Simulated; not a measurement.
YCl under changes of volume

One of the cells (27.969 Å³/atom); the others are scaled copies at fixed shape and fractional positions:

```xyz
4
Lattice="1.8761 1.0832 9.1750 -1.8761 1.0832 9.1750 0.0000 -2.1664 9.1750" Properties=species:S:1:pos:R:3 pbc="T T T"
Y     0.0000    0.0000   21.5568
Y     0.0000    0.0000    5.9682
Cl    0.0000    0.0000   16.8370
Cl    0.0000    0.0000   10.6880
```

```yaml
Program: an electronic-structure code
Functional: PBE
Potentials_or_basis: built-in PAW
Cutoff: "420 eV (not typed: the program's choice for these potentials)"
k_mesh: 8 × 8 × 8
Occupations: fermi-dirac, width 0.05 eV
Spin: no spin polarisation
```

```tsv
volume (Å³/atom)	energy over the lowest point (meV/atom)	pressure (GPa)	largest force (eV/Å)
26.291	?	?	?
26.850	24.06	3.9	0.439
27.409	12.60	2.8	0.290
27.969	4.98	1.7	0.152
28.528	0.88	0.7	0.082
29.087	0.00	-0.2	0.124
29.647	2.06	-1.0	0.206
```

What does the run at 26.291 Å³/atom give?

Energy over the lowest point 39.69 meV/atom; pressure 5.2 GPa; largest force 0.599 eV/Å.

Worked out: A Birch-Murnaghan fit of order 3 (a polynomial in V^(-2/3)) to the other rows has its minimum at 28.97 Å³/atom with B0 = V·E''(V) = 44 GPa and B' = 3.6 at fixed shape and positions, which overstates the stiffness. It gives 39.73 meV/atom at 26.291 Å³/atom, against the run's 39.69, and -dE/dV = 5.1 GPa, against 5.2.

Energies are extrapolated to zero smearing.

Cost: 7 timed runs behind this (PBE single point; inputs of 4 atoms) took 4.1 to 6.3 s of wall time each (median 4.3 s), on 2 threads of Arm Neoverse V1. Launch command: `dft run input.yaml --threads 2 --pin off --max-ram 5120MiB --backend cpu --events-out ev --progress --plain --runs-dir out`. The hosts were shared with other jobs. The program was a development build.
